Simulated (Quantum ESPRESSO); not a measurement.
# SiC (Moissanite 3C) (F-43m) in Quantum ESPRESSO: further runs

The runs below take SiC (Moissanite 3C) through single point, with PBE, r2SCAN0.

Program: Quantum ESPRESSO 7.5. These are calculated values, not measurements. Logs are shortened: lines on timing, memory, paths and dates and some standing lists are left out, and cuts for length are marked.

## 1. Starting point

It takes space group F-43m (No. 216, cubic). Conventional cell: a = 4.358 Å, b = 4.358 Å, c = 4.358 Å, α = 90.00°, β = 90.00°, γ = 90.00°. Around Si (site symmetry -43m) lie 4 C at 1.89 Å. C (site symmetry -43m) is surrounded by 4 Si at 1.89 Å.

## 2. Single point, PBE

pw.in

```
&CONTROL
  calculation = 'scf'
  prefix = 'pwscf'
  outdir = './tmp'
  pseudo_dir = './pseudo'
  tprnfor = .true.
  tstress = .true.
  disk_io = 'nowf'
/
&SYSTEM
  ibrav = 0
  nat = 2
  ntyp = 2
  ecutwfc = 88
  nbnd = 9
  occupations = 'smearing'
  smearing = 'fd'
  degauss = 0.00367493
/
&ELECTRONS
  conv_thr = 4d-10
  electron_maxstep = 120
  mixing_beta = 0.5
/
ATOMIC_SPECIES
Si    28.0850 Si_ONCV_PBE-1.2.upf
C     12.0110 C_ONCV_PBE-1.2.upf
CELL_PARAMETERS angstrom
   0.0000000000    2.1790000000    2.1790000000
   2.1790000000    0.0000000000    2.1790000000
   2.1790000000    2.1790000000    0.0000000000
ATOMIC_POSITIONS crystal
Si     0.0000000000    0.0000000000    0.0000000000
C      0.7500000000    0.7500000000    0.7500000000
K_POINTS automatic
7 7 7 0 0 0
```

Potentials or basis: SG15 PBE 1.2.

Run with:

```console
$ OMP_NUM_THREADS=1 mpirun -n 2 pw.x -nk 2 -in pw.in > pw.out
```

pw.out:

```text
This program is part of the open-source Quantum ESPRESSO suite
     for quantum simulation of materials; please cite
         "P. Giannozzi et al., J. Phys.:Condens. Matter 21 395502 (2009);
         "P. Giannozzi et al., J. Phys.:Condens. Matter 29 465901 (2017);
         "P. Giannozzi et al., J. Chem. Phys. 152 154105 (2020);
     in publications or presentations arising from this work. More details at

     Message from routine setup:
     using ibrav=0 with symmetry is DISCOURAGED, use correct ibrav instead

     K-points division:     npool     =       2
     Subspace diagonalization in iterative solution of the eigenvalue problem:
     a serial algorithm will be used

     G-vector sticks info
     --------------------
     sticks:   dense  smooth     PW     G-vecs:    dense   smooth      PW
     Sum         823     823    253                15593    15593    2637

     Using Slab Decomposition

     bravais-lattice index     =            0
     lattice parameter (alat)  =       5.8233  a.u.
     unit-cell volume          =     139.6363 (a.u.)^3
     number of atoms/cell      =            2
     number of atomic types    =            2
     number of electrons       =         8.00
     number of Kohn-Sham states=            9
     kinetic-energy cutoff     =      88.0000  Ry
     charge density cutoff     =     352.0000  Ry
     scf convergence threshold =      4.0E-10
     mixing beta               =       0.5000
     number of iterations used =            8  plain     mixing
     Exchange-correlation= PBE
                           (   1   4   3   4   0   0   0)

     celldm(1)=   5.823326  celldm(2)=   0.000000  celldm(3)=   0.000000
     celldm(4)=   0.000000  celldm(5)=   0.000000  celldm(6)=   0.000000

     crystal axes: (cart. coord. in units of alat)
               a(1) = (   0.000000   0.707107   0.707107 )
               a(2) = (   0.707107   0.000000   0.707107 )
               a(3) = (   0.707107   0.707107   0.000000 )

     reciprocal axes: (cart. coord. in units 2 pi/alat)
               b(1) = ( -0.707107  0.707107  0.707107 )
               b(2) = (  0.707107 -0.707107  0.707107 )
               b(3) = (  0.707107  0.707107 -0.707107 )

     PseudoPot. # 1 for Si read from file:
     Si_ONCV_PBE-1.2.upf
     Pseudo is Norm-conserving, Zval =  4.0
     Generated using ONCVPSP code by D. R. Hamann
     Using radial grid of  602 points,  4 beta functions with:
                l(1) =   0
                l(2) =   0
                l(3) =   1
                l(4) =   1

     PseudoPot. # 2 for C  read from file:
     C_ONCV_PBE-1.2.upf
     Pseudo is Norm-conserving, Zval =  4.0
     Generated using ONCVPSP code by D. R. Hamann
     Using radial grid of  602 points,  4 beta functions with:
                l(1) =   0
                l(2) =   0
                l(3) =   1
                l(4) =   1

     atomic species   valence    mass     pseudopotential
     Si                4.00    28.08500     Si( 1.00)
     C                 4.00    12.01100     C ( 1.00)

     24 Sym. Ops. (no inversion) found

   Cartesian axes

     site n.     atom                  positions (alat units)
         1        Si     tau(   1) = (   0.0000000   0.0000000   0.0000000  )
         2        C      tau(   2) = (   1.0606602   1.0606602   1.0606602  )

     number of k points=    20  Fermi-Dirac smearing, width (Ry)=  0.0037
                       cart. coord. in units 2pi/alat
        k(    1) = (   0.0000000   0.0000000   0.0000000), wk =   0.0058309
        k(    2) = (   0.1010153   0.1010153  -0.1010153), wk =   0.0466472
        k(    3) = (   0.2020305   0.2020305  -0.2020305), wk =   0.0466472
        k(    4) = (   0.3030458   0.3030458  -0.3030458), wk =   0.0466472
        k(    5) = (   0.2020305  -0.0000000   0.0000000), wk =   0.0349854
        k(    6) = (   0.3030458   0.1010153  -0.1010153), wk =   0.1399417
[... 12 lines left out ...]
        k(   19) = (  -0.1010153  -0.5050763   0.7071068), wk =   0.1399417
        k(   20) = (   0.0000000  -0.4040610   0.6060915), wk =   0.1399417

     Dense  grid:    15593 G-vectors     FFT dimensions: (  36,  36,  36)

     Initial potential from superposition of free atoms

     starting charge       7.9468, renormalised to       8.0000
     Starting wfcs are random

     Self-consistent Calculation

     iteration #  1     ecut=    88.00 Ry     beta= 0.50
     Davidson diagonalization with overlap
     ethr =  1.00E-02,  avg # of iterations =  8.3

     total energy              =     -19.22969212 Ry
     estimated scf accuracy    <       0.39252770 Ry

     iteration #  2     ecut=    88.00 Ry     beta= 0.50
     Davidson diagonalization with overlap
     ethr =  4.91E-03,  avg # of iterations =  1.4

     total energy              =     -19.31323488 Ry
     estimated scf accuracy    <       0.01319685 Ry

     iteration #  3     ecut=    88.00 Ry     beta= 0.50
     Davidson diagonalization with overlap
     ethr =  1.65E-04,  avg # of iterations =  2.5

     total energy              =     -19.31560548 Ry
     estimated scf accuracy    <       0.00249381 Ry

     iteration #  4     ecut=    88.00 Ry     beta= 0.50
     Davidson diagonalization with overlap
     ethr =  3.12E-05,  avg # of iterations =  1.9

     total energy              =     -19.31572147 Ry
     estimated scf accuracy    <       0.00014438 Ry

     iteration #  5     ecut=    88.00 Ry     beta= 0.50
     Davidson diagonalization with overlap
     ethr =  1.80E-06,  avg # of iterations =  4.0

     total energy              =     -19.31575469 Ry
     estimated scf accuracy    <       0.00000265 Ry

     iteration #  6     ecut=    88.00 Ry     beta= 0.50
     Davidson diagonalization with overlap
     ethr =  3.31E-08,  avg # of iterations =  2.2

     total energy              =     -19.31575604 Ry
     estimated scf accuracy    <       0.00000014 Ry

     iteration #  7     ecut=    88.00 Ry     beta= 0.50
     Davidson diagonalization with overlap
     ethr =  1.72E-09,  avg # of iterations =  2.1

     total energy              =     -19.31575611 Ry
     estimated scf accuracy    <       0.00000002 Ry

     iteration #  8     ecut=    88.00 Ry     beta= 0.50
     Davidson diagonalization with overlap
     ethr =  2.65E-10,  avg # of iterations =  2.0

     End of self-consistent calculation

          k = 0.0000 0.0000 0.0000 (  1917 PWs)   bands (ev):

    -5.9077   9.4533   9.4533   9.4533  15.7069  16.8208  16.8208  16.8208
    23.9200

          k = 0.1010 0.1010-0.1010 (  1940 PWs)   bands (ev):

    -5.5106   7.6176   9.2041   9.2041  15.9144  17.2435  17.2435  17.5199
    22.5607

          k = 0.2020 0.2020-0.2020 (  1946 PWs)   bands (ev):

    -4.3619   4.3685   8.7501   8.7501  15.3287  17.3179  17.3179  19.1110
    22.9489

          k = 0.3030 0.3030-0.3030 (  1937 PWs)   bands (ev):

    -2.7604   1.5348   8.4572   8.4572  14.9549  16.8068  16.8068  19.5039
    25.3845

          k = 0.2020-0.0000 0.0000 (  1965 PWs)   bands (ev):

    -5.3781   8.0675   8.5974   8.5974  15.4276  16.7919  18.1400  18.1400
    20.5760

          k = 0.3030 0.1010-0.1010 (  1960 PWs)   bands (ev):

    -4.4765   5.5298   8.0061   8.1640  14.8633  17.1130  18.2160  18.8392
    21.4464

          k = 0.4041 0.2020-0.2020 (  1939 PWs)   bands (ev):

    -2.9668   2.5971   7.3996   7.8049  14.5797  17.1102  18.2951  19.4003
    22.9878

          k =-0.2020-0.4041 0.4041 (  1962 PWs)   bands (ev):

    -2.1022   1.3455   6.8357   8.0667  14.8535  16.8513  17.7056  20.5419
    24.4552

          k =-0.1010-0.3030 0.3030 (  1945 PWs)   bands (ev):

    -3.5161   3.5292   6.7791   8.6618  15.7429  17.0153  17.6135  19.4575
    21.9388

          k =-0.0000-0.2020 0.2020 (  1957 PWs)   bands (ev):

    -4.8608   6.2550   7.5903   9.2238  16.6184  16.8544  17.4002  18.3618
    20.9269

          k = 0.4041-0.0000 0.0000 (  1960 PWs)   bands (ev):

    -3.8388   5.4128   7.2337   7.2337  12.9040  15.2746  20.7380  20.7380
    21.5899

          k = 0.5051 0.1010-0.1010 (  1938 PWs)   bands (ev):

    -2.5525   3.5600   6.0002   6.9086  12.5864  15.6295  20.7110  21.0598
    23.4259

          k =-0.1010-0.5051 0.5051 (  1941 PWs)   bands (ev):

    -1.3140   2.0890   4.5899   7.1490  13.0767  17.9242  20.2771  20.6509
    22.9880

          k = 0.0000-0.4041 0.4041 (  1953 PWs)   bands (ev):

    -2.1273   2.9356   4.4625   7.8645  14.2334  18.7106  19.1757  19.9802
    22.5506

          k = 0.6061-0.0000 0.0000 (  1968 PWs)   bands (ev):

    -1.5875   2.4854   6.4100   6.4100  11.0773  13.9540  23.0611  23.0611
    23.8446

          k =-0.0000-0.6061 0.6061 (  1948 PWs)   bands (ev):

    -0.8268   1.8915   5.0404   6.4999  11.7202  15.0640  22.6222  22.8940
    23.4534

          k = 0.4041 0.2020 0.0000 (  1937 PWs)   bands (ev):

    -3.3739   4.3199   6.0680   7.7539  14.5746  17.0747  17.9854  20.2179
    22.1977

          k =-0.2020-0.4041 0.6061 (  1945 PWs)   bands (ev):

    -1.8818   2.3292   5.3518   7.0009  14.6265  17.1112  19.2076  20.5638
    22.8424

          k =-0.1010-0.5051 0.7071 (  1944 PWs)   bands (ev):

    -1.3108   2.5739   5.2348   5.7116  13.1037  16.0505  20.1388  22.7669
    23.1901

          k = 0.0000-0.4041 0.6061 (  1929 PWs)   bands (ev):

    -0.8633   2.4232   4.0423   5.8970  14.1475  18.0385  19.6586  20.3769
    23.0862

     the Fermi energy is    10.2509 ev

!    total energy              =     -19.31575611 Ry
     estimated scf accuracy    <          2.9E-10 Ry
     smearing contrib. (-TS)   =      -0.00000000 Ry
     internal energy E=F+TS    =     -19.31575611 Ry

     The total energy is F=E-TS. E is the sum of the following terms:
     one-electron contribution =       5.36594810 Ry
     hartree contribution      =       2.34260792 Ry
     xc contribution           =      -6.09309036 Ry
     ewald contribution        =     -20.93122177 Ry

     convergence has been achieved in   8 iterations

     Forces acting on atoms (cartesian axes, Ry/au):

     atom    1 type  1   force =    -0.00000000    0.00000000   -0.00000000
     atom    2 type  2   force =     0.00000000   -0.00000000    0.00000000

     Total force =     0.000000     Total SCF correction =     0.000000

     Computing stress (Cartesian axis) and pressure

          total   stress  (Ry/bohr**3)                   (kbar)     P=       35.02
   0.00023804   0.00000000   0.00000000           35.02        0.00        0.00
   0.00000000   0.00023804   0.00000000            0.00       35.02        0.00
   0.00000000   0.00000000   0.00023804            0.00        0.00       35.02

=------------------------------------------------------------------------------=
   JOB DONE.
=------------------------------------------------------------------------------=
```

Wall time 3.4 s (2 MPI ranks of Arm Neoverse V1, shared host); peak memory 0.1 GiB.

What came out:

```
Free energy            : -262.8043 eV
Pressure               : 3.5 GPa
Band gap on the k mesh : 1.62 eV, indirect (least direct gap 4.67 eV)
```

Levels at points of the mesh, in eV from the valence-band top:
| k point | band 1 | band 2 | band 3 | band 4 | band 5 | band 6 | band 7 | band 8 |
| --- | --- | --- | --- | --- | --- | --- | --- | --- |
| (0.00, 0.00, 0.00) | -15.36 | 0.00 | 0.00 | 0.00 | 6.25 | 7.37 | 7.37 | 7.37 |

Caveat: an odd mesh through Γ misses points on the zone boundary, where band edges often lie.

## 3. Single point, r2SCAN0

pw.in

```
&CONTROL
  calculation = 'scf'
  prefix = 'pwscf'
  outdir = './tmp'
  pseudo_dir = './pseudo'
  tprnfor = .true.
  disk_io = 'nowf'
/
&SYSTEM
  ibrav = 0
  nat = 2
  ntyp = 2
  ecutwfc = 88
  nbnd = 8
  input_dft = 'XC-000I-000I-000I-000I-000I-660L'
  occupations = 'fixed'
  nqx1 = 7
  nqx2 = 7
  nqx3 = 7
  ecutfock = 176
  nosym = .true.
/
&ELECTRONS
  conv_thr = 1d-07
  electron_maxstep = 120
  mixing_beta = 0.5
  adaptive_thr = .true.
/
ATOMIC_SPECIES
Si    28.0850 Si_ONCV_PBE-1.2.upf
C     12.0110 C_ONCV_PBE-1.2.upf
CELL_PARAMETERS angstrom
   0.0000000000    2.1790000000    2.1790000000
   2.1790000000    0.0000000000    2.1790000000
   2.1790000000    2.1790000000    0.0000000000
ATOMIC_POSITIONS angstrom
Si     0.0000000000    0.0000000000    0.0000000000
C      3.2685000000    3.2685000000    3.2685000000
K_POINTS automatic
7 7 7 0 0 0
```

Potentials or basis: SG15 PBE 1.2.

Run with:

```console
$ OMP_NUM_THREADS=1 mpirun -n 2 pw.x -nk 2 -in pw.in > pw.out
```

Run time: 56 min. Hardware: 2 MPI ranks of Arm Neoverse V1, shared host; peak memory 3.9 GiB.

The run converged. Its results:

- Free energy: -262.6828 eV
- Band gap on the k mesh: 3.41 eV, indirect (least direct gap 6.91 eV)

Levels at points of the mesh, in eV from the valence-band top:
| k point | band 2 | band 3 | band 4 | band 5 | band 6 | band 7 |
| --- | --- | --- | --- | --- | --- | --- |
| (0.00, 0.00, 0.00) | 0.00 | 0.00 | 0.00 | 8.41 | 9.57 | 9.57 |

Caveat: the potentials were made for another functional, which shifts forces and pressure; this program's forces and stress for hybrids aren't reliable and aren't listed; an odd mesh through Γ misses points on the zone boundary, where band edges often lie.

## 4. Against experiment

Step 2. The gap isn't set beside the deposited one, since this odd mesh misses points on the zone boundary.

Step 3. The gap isn't set beside the deposited one, since this odd mesh misses points on the zone boundary.
